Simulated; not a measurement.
**In: the effect of target pressure**

Crystal: In.

```
CELL_PARAMETERS angstrom
-1.62547 1.62547 2.47370
1.62547 -1.62547 2.47370
1.62547 1.62547 -2.47370
ATOMIC_POSITIONS crystal
In 0.00000 0.00000 0.00000
```

Alike in all runs:

- Program: an electronic-structure code
- Task: relaxation of cell and atoms
- Functional: PBEsol
- Potentials or basis: built-in PAW
- Cutoff: 420 eV (not typed: the program's choice for these potentials)
- k mesh: 11 × 11 × 11
- Occupations: fermi-dirac, width 0.05 eV
- Spin: no spin polarisation

Each run relaxes the cell or the atoms first.

| target pressure | relaxed volume (Å³/atom) |
| --- | --- |
| 0 GPa | 25.54 |
| 2 GPa | 24.47 |
| 5 GPa | 23.39 |
| 10 GPa | 21.97 |
| 20 GPa | ? |
| 30 GPa | 18.79 |

Question: What does the run with target pressure 20 GPa give?

Answer: Relaxed volume 20.07 Å³/atom.

Worked out: In Murnaghan's law V^(-B') rises as a straight line in P. The other rows fit best with B' = 4.2, V0 = 25.48 Å³/atom and B0 = 49 GPa, which gives 20.06 Å³/atom at 20 GPa, against the run's 20.07.

Caveats: the plane-wave basis is chosen anew once the cell has moved, so the energies of steps on either side of that aren't comparable; the PAW data sets come from PBE, with cores solved anew for the run's functional, which leaves a small shift of forces and pressure; the volume moved by over 15 % (some runs).

Timing: 6 timed runs behind this (PBEsol cell relaxation) took 4 to 9.5 s of wall time each (median 5.9 s), on 2 threads of Intel Xeon 6975P-C (Granite Rapids). Launch command: `dft run input.yaml --threads 2 --pin off --max-ram 5632MiB --backend cpu --events-out ev --progress --plain --runs-dir out`. The hosts were shared, and the program was a development build.
